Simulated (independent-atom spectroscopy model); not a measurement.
Calculated thin-foil intensities (RBEB ionisation, xraylib yields and rates) for an ideal detector. Only a fixed set of main lines is modelled (Kα, Kβ; from Sc Lℓ, Lη, Lα, Lβ1-4,6,15, Lγ1-3; from Gd Mα and Mβ, which are rough), and Siegbahn partners within 80 eV are merged at their weighted mean. Lines under 0.5 % are left out. Conditions: 60 keV beam, spectrum up to 20 keV.

Question: Which composition gives this spectrum?

| energy (keV) | relative intensity |
| --- | --- |
| 0.525 | 77.4 |
| 2.010 | 31.0 |
| 2.136 | 1.4 |
| 2.634 | 3.7 |
| 2.806 | 1.1 |
| 2.984 | 100.0 |
| 3.151 | 37.8 |
| 3.223 | 9.2 |
| 3.256 | 0.71 |
| 3.348 | 9.1 |
| 3.520 | 3.5 |
| 3.747 | 1.7 |

In this model the signal per atom, relative to the largest, is 0.581 for the peak at 0.525, 0.931 for the peak at 2.010, 1.00 for the peak at 2.984.

A. AgPO₃
B. Ag₃P₂O₈
C. Ag₂P₂O₅
D. Ag₃PO₄

Answer: D. Assignments: 0.525 O Kα1,2, 2.010 P Kα1,2, 2.136 P Kβ1,3, 2.634 Ag Lℓ, 2.806 Ag Lη, 2.984 Ag Lα1,2, 3.151 Ag Lβ1, 3.223 Ag Lβ3,4, 3.256 Ag Lβ6, 3.348 Ag Lβ2,15, 3.520 Ag Lγ1, 3.747 Ag Lγ2,3. Intensity over signal per atom gives O 77.4/0.581 ≈ 130, P 31.0/0.931 ≈ 33, Ag 100.0/1.00 ≈ 100, in the ratio 4 : 1 : 3.
